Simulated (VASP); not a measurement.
Runs of VASP 6.6.1 on HfOs. It takes space group Pm-3m (No. 221, cubic). The conventional cell has a = 3.243 Å, b = 3.243 Å, c = 3.243 Å, α = 90.00°, β = 90.00°, γ = 90.00°. Around Hf (site symmetry m-3m) lie 8 Os at 2.81 Å. Os (site symmetry m-3m) has 8 Hf at 2.81 Å as nearest neighbours. The cell comes from a database or a generator and needn't be the stable form of this composition.

| task | cell | k mesh | cutoff (eV) | gap on the mesh (eV) | pressure (GPa) | relaxed volume (Å³/atom) |
| --- | --- | --- | --- | --- | --- | --- |
| single point | Pm-3m, 17.06 Å³/atom | 6 × 6 × 6 | 520 | none | (a) | - |
| relaxation of cell and atoms | relaxed | 6 × 6 × 6 | 600 | none | 0.0 | (b) |
| single point | Pm-3m, 17.4 Å³/atom | 6 × 6 × 6 | 520 | none | -1.5 | - |
| single point | Pm-3m, 17.34 Å³/atom | 18 × 18 × 18 | 520 | none | -1.1 | - |
| relaxation of cell and atoms | relaxed | 18 × 18 × 18 | 600 | none | 0.0 | 17.26 |

Alike in all rows: level PBE; potentials or basis VASP PAW PBE potentials, release 64 (Hf_pv, Os); no spin polarisation; smearing gaussian 0.1 eV.

Estimate the missing entries.

(a) 3.0; (b) 17.29.

A k mesh can miss the band edges, and the runs leave out spin-orbit coupling on Hf, Os.

A gap of «none» marks a metal or a gap under the smearing width.

Wall-clock times with 2 atoms in the input: PBE single point (3 runs), 7.3 to 46 s each; PBE cell relaxation (2 runs), 28 s to 3.4 min each. They ran on one MPI rank of Intel Xeon Platinum 8488C (Sapphire Rapids). Launch command: `mpirun -np 1 vasp_std > vasp.out`. The times give a sense of scale, and aren't a controlled comparison. The hosts were shared with other jobs.
